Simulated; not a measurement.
A relaxation computed with an electronic-structure code, from input to last step.

```yaml
crystal:
  lattice:
    - [0.0, 2.9234317079, 2.9234317079]
    - [2.9234317079, 0.0, 2.9234317079]
    - [2.9234317079, 2.9234317079, 0.0]
  atoms:
    - { symbol: "Y", position: [0.0, 0.0, 0.0] }
    - { symbol: Se, position: [0.5, 0.5, 0.5] }
basis:
  ecutwfc: 420
kpoints:
  mp_grid: { grid: [12, 12, 12] }
hamiltonian:
  xc: pbesol
scf:
  occupations: { method: gaussian, width: 0.1 }
output:
  forces: true
  stress: true
  eigenvalues: true
relax:
  adjacent_minimum: "off"
  f_tol: 0.01
  max_steps: 60
  cell: { stress_tol: 0.1 }
```

```bash
dft run input.yaml --threads 1 --pin off --max-ram 2560MiB --backend cpu --events-out ev --progress --plain --runs-dir out
```

All numbers below come from DFT PBEsol, scalar-relativistic, plane waves, PAW.

Of 5 frames 5 are shown, positions in Å and forces in eV/Å; the SCF threshold varies from step to step. Steps run on the plane waves of an earlier cell, with a Pulay correction in the pressure. The basis is chosen afresh for the last frame, the zero of the energies, and at times for earlier ones too; energy and pressure step there, also at an unchanged geometry.

```xyz
2
Lattice="0.0000 2.9234 2.9234 2.9234 0.0000 2.9234 2.9234 2.9234 0.0000" Properties=species:S:1:pos:R:3:forces:R:3 pbc="T T T" step=1 free_energy_over_end_meV_per_atom=39.40 pressure_GPa=-5.96
Y     0.0000    0.0000    0.0000    0.0000    0.0000    0.0000
Se    2.9234    2.9234    2.9234    0.0000    0.0000    0.0000
2
Lattice="0.0000 2.7809 2.7809 2.7809 0.0000 2.7809 2.7809 2.7809 0.0000" Properties=species:S:1:pos:R:3:forces:R:3 pbc="T T T" step=2 free_energy_over_end_meV_per_atom=30.28 pressure_GPa=6.87
Y     0.0000    0.0000    0.0000    0.0000    0.0000    0.0000
Se    2.7809    2.7809    2.7809    0.0000    0.0000    0.0000
2
Lattice="0.0000 2.8536 2.8536 2.8536 0.0000 2.8536 2.8536 2.8536 0.0000" Properties=species:S:1:pos:R:3:forces:R:3 pbc="T T T" step=3 free_energy_over_end_meV_per_atom=0.46 pressure_GPa=-0.81
Y     0.0000    0.0000    0.0000    0.0000    0.0000    0.0000
Se    2.8536    2.8536    2.8536    0.0000    0.0000    0.0000
2
Lattice="0.0000 2.8456 2.8456 2.8456 0.0000 2.8456 2.8456 2.8456 0.0000" Properties=species:S:1:pos:R:3:forces:R:3 pbc="T T T" step=4 free_energy_over_end_meV_per_atom=-0.11 pressure_GPa=-0.09
Y     0.0000    0.0000    0.0000    0.0000    0.0000    0.0000
Se    2.8456    2.8456    2.8456    0.0000    0.0000    0.0000
2
Lattice="0.0000 2.8456 2.8456 2.8456 0.0000 2.8456 2.8456 2.8456 0.0000" Properties=species:S:1:pos:R:3:forces:R:3 pbc="T T T" step=5 free_energy_over_end_meV_per_atom=0.00 pressure_GPa=-0.09
Y     0.0000    0.0000    0.0000    0.0000    0.0000    0.0000
Se    2.8456    2.8456    2.8456    0.0000    0.0000    0.0000
```

Time: 16 s on 1 thread of Arm Neoverse V2 (shared host), peak memory 0.37 GiB.

Spin polarisation was left out, and a magnetic state may lie lower.